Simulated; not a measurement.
**Debugging a calculation of Ti$_{2}$AlC**

Someone meant to compute Ti$_{2}$AlC with PBE, plane waves and PAW and wrote this input.

```yaml
crystal:
  lattice:
    - [3.0574483753, 0.0, 0.0]
    - [-1.5287241876, 2.6478279638, 0.0]
    - [0.0, 0.0, 13.68598019]
  atoms:
    - { symbol: Ti, position: [0.0, 1.7652, 1.1498] }
    - { symbol: Ti, position: [1.5287, 0.8826, 7.9928] }
    - { symbol: Ti, position: [1.5287, 0.8826, 12.5362] }
    - { symbol: Ti, position: [0.0, 1.7652, 5.6932] }
    - { symbol: Al, position: [0.0, 1.7652, 10.2645] }
    - { symbol: Al, position: [1.5287, 0.8826, 3.4215] }
    - { symbol: C, position: [0.0, 0.0, 0.0] }
    - { symbol: C, position: [0.0, 0.0, 6.843] }
basis:
  ecutwfc: 420
kpoints:
  mp_grid: { grid: [6, 6, 2] }
hamiltonian:
  xc: pbe
scf:
  occupations: { method: gaussian, width: 0.1 }
  max_iter: 96
output:
  forces: true
  stress: true
  eigenvalues: true
```

Command:

```bash
dft run input.yaml --threads 2 --pin off --max-ram 5120MiB --backend cpu --events-out ev --progress --plain --runs-dir out
```

Output, shortened (HF is the Harris–Foulkes energy, dr2 the density residual in eV):

```text
Pseudopotential: Ti, paw, valence charge 12, recommended cutoff 420 eV (normal)
Pseudopotential: Al, paw, valence charge 3, recommended cutoff 420 eV (normal)
Pseudopotential: C, paw, valence charge 4, recommended cutoff 420 eV (normal)
Crystal: 8 atoms, lattice volume = 110.796 Å³
Basis set: ecut = 420 eV, 2157 PW (Γ), exchange–correlation on 48×48×192 points (8 copies of the dense FFT grid, shifted against one another)
Bands: 39, of which v1, the nominal top of the filled ones, is band 31 counted from 1 (30 counted from 0)
Symmetry: 1 space group operations
Space group: P1 (ITA 1), of the structure as read, at distance tolerance 4.8e-5 Å
k-points: 40 of 72 (time reversal used)
Initial density: superposition of atomic densities, corrected by the library's trained network
SCF iter   1: HF=-11543.865479 eV  Δρ=6.05e-2  dr2=4.57e1
SCF iter   2: HF=-11543.034403 eV  Δρ=2.69e-2  dr2=1.27e1
SCF iter   3: HF=-11542.680790 eV  Δρ=6.90e-3  dr2=4.52e-1
SCF iter   4: HF=-11542.658599 eV  Δρ=2.88e-3  dr2=3.26e-2
   ...
SCF iter   8: HF=-11542.655203 eV  Δρ=5.14e-5  dr2=6.69e-6
SCF iter   9: HF=-11542.655203 eV  Δρ=1.46e-5  dr2=4.13e-7
SCF iter  10: F=-11542.655203 eV  HF=-11542.655203 eV  Δρ=4.37e-6  dr2=4.64e-8
SCF 1 converged in 10 iterations: F = -11542.655203 eV  dr2 = 4.64e-8
SCF converged after 10 iterations
Free energy (F): -11542.655203 eV
E sigma→0 (E₀):  -11542.636824 eV
Entropy (-TS):   -0.036757 eV (-4.595 meV/atom)
Fermi energy:    11.414903 eV
--- Forces (eV/Å), atoms counted from 1 ---
  atom   1  Ti    -0.54705037     0.32338712   -25.24647874
  atom   2  Ti   -27.13148706    -8.15653321    -7.23682143
  atom   3  Ti     0.01185158     0.01608905    27.59994126
  atom   4  Ti     0.07355633    -0.06059012     1.89298906
  atom   5  Al    -0.08881775    -0.06963322    25.05354062
  atom   6  Al     0.08664335    -0.07481754   -26.40449916
  atom   7  C     27.96616566     8.18041050     5.59814781
  atom   8  C     -0.37086045    -0.15829771    -1.25732656
--- Stress (GPa, compression-positive) ---
       65.682299      12.642661       3.147344
       12.642659     -10.251144       2.766827
        3.147349       2.766829     116.001445
  P = ⅓ Tr σ = 57.1442 GPa (571.442 kbar)
```

Problem. The run converged, but its numbers aren't those of the intended crystal and state. Why?

Solution. The fault is Cartesian positions typed as fractional ones. The positions, taken modulo the cell, no longer form the crystal. The cure is fractional positions.

Fix (which also takes the mesh and iteration limit of the reference run):

```diff
 crystal:
   atoms:
-    - { symbol: Ti, position: [0.0, 1.7652, 1.1498] }
-    - { symbol: Ti, position: [1.5287, 0.8826, 7.9928] }
-    - { symbol: Ti, position: [1.5287, 0.8826, 12.5362] }
-    - { symbol: Ti, position: [0.0, 1.7652, 5.6932] }
-    - { symbol: Al, position: [0.0, 1.7652, 10.2645] }
-    - { symbol: Al, position: [1.5287, 0.8826, 3.4215] }
+    - { symbol: Ti, position: [0.33333333, 0.66666667, 0.08401311] }
+    - { symbol: Ti, position: [0.66666667, 0.33333333, 0.58401311] }
+    - { symbol: Ti, position: [0.66666667, 0.33333333, 0.91598689] }
+    - { symbol: Ti, position: [0.33333333, 0.66666667, 0.41598689] }
+    - { symbol: Al, position: [0.33333333, 0.66666667, 0.75] }
+    - { symbol: Al, position: [0.66666667, 0.33333333, 0.25] }
-    - { symbol: C, position: [0.0, 0.0, 6.843] }
+    - { symbol: C, position: [0.0, 0.0, 0.5] }
 kpoints:
-  mp_grid: { grid: [6, 6, 2] }
+  mp_grid: { grid: [12, 12, 4] }
 scf:
-  max_iter: 96
```

The mended run converges, with a pressure of 1.09 GPa, a largest force of 0.136 eV/Å. The faulty run's energy lay 4.83 eV per atom higher.

The mended run took 7.8 s on 2 threads of Intel(R) Xeon(R) Processor @ 2.70GHz, on a shared host, peak memory 0.54 GiB.